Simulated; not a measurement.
## SrO: where the heat goes in a short trajectory

Method: DFT PBE, scalar-relativistic, plane waves, PAW. Settings: plane waves to 420 eV, k-mesh 2×2×2 (shifted by 0.5, 0.5, 0.5 steps), Fermi–Dirac smearing 0.16 eV. The mesh is coarse. No spin polarisation.

16 atoms start on the lattice sites below (V = 346.1 Å³, 1.06 times the source cell's; static pressure -2.85 GPa, largest force component 0.01 eV/Å) with velocities drawn for 1800 K; Langevin thermostat aiming at the same temperature, at which the real crystal may have melted, fixed cell, 40 steps of 4 fs.

```
Sr O
1.0
    -2.17966    3.77528    5.25671
    -2.17966    3.77528   -5.25671
    -6.53898   -3.77528    0.00000
Sr O
8 8
Direct
  0.96906 0.03094 0.33333
  0.46906 0.53094 0.33333
  0.71906 0.78094 0.83333
  0.21906 0.28094 0.83333
  0.46906 0.03094 0.16667
  0.96906 0.53094 0.16667
  0.21906 0.78094 0.66667
  0.71906 0.28094 0.66667
  0.71844 0.28156 0.33333
  0.21844 0.78156 0.33333
  0.46844 0.03156 0.83333
  0.96844 0.53156 0.83333
  0.71844 0.78156 0.16667
  0.21844 0.28156 0.16667
  0.46844 0.53156 0.66667
  0.96844 0.03156 0.66667
```

```
t (fs) T (K) kinetic energy (meV/atom) potential energy over the first frame (meV/atom) P with the kinetic part (GPa)
   0.0   1688                      218.1                                               0.0                          -1.77
   8.0   1402                      181.2                                              26.1                          -1.47
  16.0    992                      128.3                                              88.4                          -0.61
  24.0    687                       88.8                                             142.0                           0.11
  32.0    715                       92.4                                             149.4                           0.17
  40.0    888                      114.8                                             132.1                          -0.12
  48.0    877                      113.4                                             129.0                          -0.36
  56.0    907                      117.3                                             132.0                          -0.45
  64.0   1014                      131.1                                             130.7                          -0.46
  72.0    885                      114.4                                             131.7                          -0.46
  80.0   1009                      130.4                                             127.8                          -0.31
  88.0   1187                      153.5                                             121.2                          -0.06
  96.0   1203                      155.5                                             129.3                           0.28
 104.0    999                      129.2                                             142.6                           0.43
 112.0    992                      128.3                                             147.6                           0.43
 120.0    906                      117.1                                             152.6                           0.35
 128.0   1118                      144.6                                             149.4                           0.38
 136.0   1358                      175.5                                             131.8                           0.22
 144.0   1452                      187.8                                             109.1                          -0.16
 152.0   1454                      187.9                                             104.5                          -0.21
 160.0   1430                      184.9                                             124.9                           0.28
```

T counts 3N degrees of freedom. Means over every step of the second half, not only the rows shown: T = 1192 K, kinetic energy 154.0 meV/atom, potential energy 131.0 meV/atom, P = 0.15 GPa.

Q: Does the potential energy follow equipartition for harmonic vibrations?

A: In a harmonic crystal each vibration holds as much potential as kinetic energy on average; T is counted on all 3N degrees of freedom here, and the thermostat also drives the centre of mass, which has no potential energy, so the share is (N − 1)/N of the kinetic energy, 144.4 meV/atom. The run has 131.0, a ratio of 0.91. That is near one, as for a crystal vibrating about its sites. The time step adds a little: a Verlet scheme lowers a mode's mean kinetic energy against its potential energy by the factor 1 − (ωΔt)²/4. So short a run gives a rough mean. T is still well under the temperature that the thermostat aims for.

Q: Split the rise of pressure into the kinetic part and the rest. Can a thermal Grüneisen parameter be estimated?

A: The program counts the kinetic part as N k_B T/V = 0.76 GPa. The pressure lies 3.00 GPa over the static one in all, so the forces add 2.24 GPa. For a harmonic mode with ω ∝ V^(−γ) and an amplitude that scales with the cell, the forces add (2γ − 2/3)U/V, which needs no equipartition; when U equals the kinetic energy K, this and the kinetic part 2K/(3V) sum to the Mie–Grüneisen γE_th/V. With U = N × 131.0 meV, γ = 1/3 + V ΔP_forces/(2U) = 1.49, for harmonic vibrations a mean over the modes weighted by their potential energy, for uniform scaling of the cell (in a layered or otherwise anisotropic crystal this differs from γ under hydrostatic pressure). Most solids fall between 1 and 3, and tetrahedral, framework and layered ones often lower; anharmonic motion and pressure swings in a cell of 16 atoms make this value uncertain by tenths or more.

Cost: 1 run of about 15 core-minutes (earlier runs that led there not counted), on Arm Neoverse N1 (shared hosts).